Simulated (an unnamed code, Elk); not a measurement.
CuI: Kohn–Sham core eigenvalues

```xyz
2
Lattice="0.0000 3.0315 3.0315 3.0315 0.0000 3.0315 3.0315 3.0315 0.0000" Properties=species:S:1:pos:R:3 pbc="T T T"
Cu    4.5473    4.5473    4.5473
I     0.0000    0.0000    0.0000
```

Atoms are numbered in the order listed.

Conventional cell: a = 6.063 Å, b = 6.063 Å, c = 6.063 Å, α = 90.00°, β = 90.00°, γ = 90.00°. Cu (atom 1) is surrounded by 4 I at 2.63 Å. I (atom 2) has 4 Cu at 2.63 Å as nearest neighbours.

The cell is COD entry 9004456, as deposited and not checked against the literature; nothing was relaxed. It differs from other determinations.

Theory: DFT, PBE, all-electron APW+lo, Dirac cores, scalar-relativistic bands (Elk 11.2.3 with local patches).

The runs use a Γ-centred 9×9×9 k mesh, Fermi–Dirac smearing of 0.0272 eV, R·Kmax = 8 on the mean sphere radius, lmax = 10, no spin polarisation; the unnamed code's LAPW agrees with Elk's plain run of this crystal within 0.15 eV in the gap (where the two part, Elk's levels and gaps are left out).

Levels are Kohn–Sham eigenvalues in eV below the valence-band top. Cores are solved by the Dirac equation on point nuclei, without Breit or QED terms; the bands are scalar-relativistic. These are initial-state values: measured binding energies are usually larger (except deep s levels of the heaviest atoms), while splittings and shifts carry over better.

Cu1 (sphere radius 2.19 bohr, 27.74 e inside): 1s 8845.9, 2s 1059.12, 2p1/2 927.40, 2p3/2 906.90, 3s 111.50
I2 (sphere radius 2.37 bohr, 50.21 e inside): 1s 32956.7, 2s 5086.5, 2p1/2 4771.9, 2p3/2 4473.2, 3s 1023.09, 3p1/2 893.08, 3p3/2 836.86, 3d3/2 607.90, 3d5/2 596.08, 4s 175.94, 4p1/2 130.58, 4p3/2 119.64

What are the spin–orbit splittings of the core shells of I2?

2p 298.7 eV, 3p 56.2 eV, 3d 11.8 eV, 4p 10.9 eV.

Shifts from these values (positive: deeper below the valence-band top) under changes of the run:

| change | Cu1 1s (eV) | Cu1 3s (eV) | I2 1s (eV) | I2 4p3/2 (eV) |
| --- | --- | --- | --- | --- |
| functional LDA | -18.02 | -0.79 | -36.87 | -0.46 |
| volume scaled by 1.05 | -0.16 | -0.18 | -0.10 | -0.11 |
| volume scaled by 0.95 | +0.19 | +0.21 | +0.11 | +0.12 |
| functional PBEsol | -8.17 | -0.30 | -16.36 | -0.20 |

Wall-clock times with 2 atoms in the input: unnamed code, 27 s, on one thread. The times give a sense of scale. The unnamed code was a development build.
